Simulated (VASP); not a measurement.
# Assorted systems: phonons at the zone centre

PBEsol, zone-centre phonons, VASP 6.6.1. Geometry: relaxed with this functional. Cutoff, mesh and other numerical settings are chosen for each system.

| System | Space group | k mesh | Highest optical mode (cm⁻¹) | Lowest optical mode (cm⁻¹, negative if imaginary) |
|---|---|---|---|---|
| C | Fd-3m | 14 × 14 × 14 | 1308 | 1308 |
| BN | F-43m | 14 × 14 × 14 | 1048 | 1048 |
| YN | Fm-3m | 12 × 12 × 12 | 173 | 173 |
| CaO | Fm-3m | 10 × 10 × 10 | 275 | 275 |
| ErCuSi | P-6m2 | 10 × 10 × 8 | 324 | 139 |
| SrCl₂ | Fm-3m | 8 × 8 × 8 | 181 | 141 |
| Co | P6_3/mmc | 18 × 18 × 10 | 264 | 162 |
| Co | Fd-3m | 14 × 14 × 14 | 468 | 38 |
| AlNi₂ | P-3m1 | 10 × 10 × 6 | 356 | 129 |
| AlNi₃ | Pm-3m | 14 × 14 × 14 | 343 | 212 |

Limits: the cell was relaxed beforehand at a higher cutoff and on a dense mesh; whether these settings would do for relaxing it wasn't tried; noted for BN, YN, CaO, SrCl₂: the long-range field of polar modes isn't in these frequencies, so the longitudinal modes come out as transverse ones.

## Input for CaO (Fm-3m)

INCAR:
```
PREC = Accurate
ENCUT = 720
EDIFF = 1E-7
ISMEAR = 0
SIGMA = 0.02
LREAL = F
LASPH = T
ALGO = Normal
NELM = 120
LWAVE = F
LCHARG = F
GGA = PS
IBRION = 6
NFREE = 2
POTIM = 0.015
NSW = 1
ISIF = 2
KPAR = 2
```

KPOINTS:
```
Automatic mesh
0
Gamma
  10 10 10
  0 0 0
```

POSCAR:
```
CaO
1.0
    0.0000000000      2.3875753160      2.3875753160
    2.3875753160      0.0000000000      2.3875753160
    2.3875753160      2.3875753160      0.0000000000
Ca O
1 1
Direct
    0.0000000000      0.0000000000      0.0000000000
    0.5000000000      0.5000000000      0.5000000000
```

Commands:
```
cat potpaw_PBE.64/Ca_sv/POTCAR potpaw_PBE.64/O/POTCAR > POTCAR
mpirun -np 2 vasp_std > vasp.out
```

Timing: 10 timed runs behind this needed 25 s to 43 min of wall time each (median 3.8 min), on 2 to 4 MPI ranks of various AMD EPYC and Intel Xeon processors. The hosts were shared with other jobs, which can slow a run.
